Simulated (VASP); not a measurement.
# CsI: relaxation of the cell

CsI, Pm-3m (no. 221), 2 atoms in the cell. PBE; PAW potentials Cs_sv_GW, I_GW (PBE set).

What the run is for: choice of potentials; Relaxation passes: 2.

## Input

INCAR.step1:
```
SYSTEM = CsI
GGA = PE ; ISMEAR = 0
SIGMA = 0.03 ; LWAVE = .False.
LCHARG = .False. ; NSW = 60
PREC = Accurate ; LASPH = .True.
LREAL = .False. ; ALGO = Normal
EDIFF = 1E-7 ; NELM = 120
GGA_COMPAT = .False. ; IBRION = 2
ISIF = 3 ; EDIFFG = -0.005
NELMIN = 4 ; ENCUT = 500
EFERMI = MIDGAP
```

INCAR.step3, as INCAR.step1 but for:
```
- NSW = 60
- IBRION = 2
- ISIF = 3
- EDIFFG = -0.005
- NELMIN = 4
+ ISIF = 2
```

KPOINTS:
```
k-points
0
Gamma
  5 5 5
```

POSCAR.step1:
```
CsI
1.0
    4.5667000000      0.0000000000      0.0000000000
    0.0000000000      4.5667000000      0.0000000000
    0.0000000000      0.0000000000      4.5667000000
Cs I
1 1
Direct
    0.0000000000      0.0000000000      0.0000000000
    0.5000000000      0.5000000000      0.5000000000
```

Commands (each step's output is kept before the next begins):
```
cat potpaw_PBE.64/Cs_sv_GW/POTCAR potpaw_PBE.64/I_GW/POTCAR > POTCAR
cp INCAR.step1 INCAR
cp POSCAR.step1 POSCAR
mpirun -np 1 vasp_std > vasp.out
cp CONTCAR POSCAR
mpirun -np 1 vasp_std > vasp.out
cp CONTCAR POSCAR
cp INCAR.step3 INCAR
mpirun -np 1 vasp_std > vasp.out
```

## Result

- Volume (A^3): 101.582
- Pressure left (GPa): 0.00
- Ionic steps: 5
- SCF steps in all: 73

Ionic steps (each pass sets up its plane waves anew for its first cell):

| Pass | Step | Energy (eV) | Volume (A^3/atom) | Pressure (GPa) | SCF steps |
|---|---|---|---|---|---|
| 1 | 1 | -7.10918 | 47.6187 | 0.75 | 14 |
| 1 | 2 | -7.11961 | 49.1639 | 0.35 | 10 |
| 1 | 3 | -7.12289 | 51.0492 | -0.05 | 11 |
| 1 | 4 | -7.12298 | 50.7911 | -0.00 | 10 |
| 2 | 5 | -7.12315 | 50.7911 | -0.00 | 14 |

The volume after each pass is 50.7910, 50.7910 A^3/atom.

VASP 6.6.1 took 100 s on 1 core (AMD EPYC 7R43 (Zen 3)), a shared host.
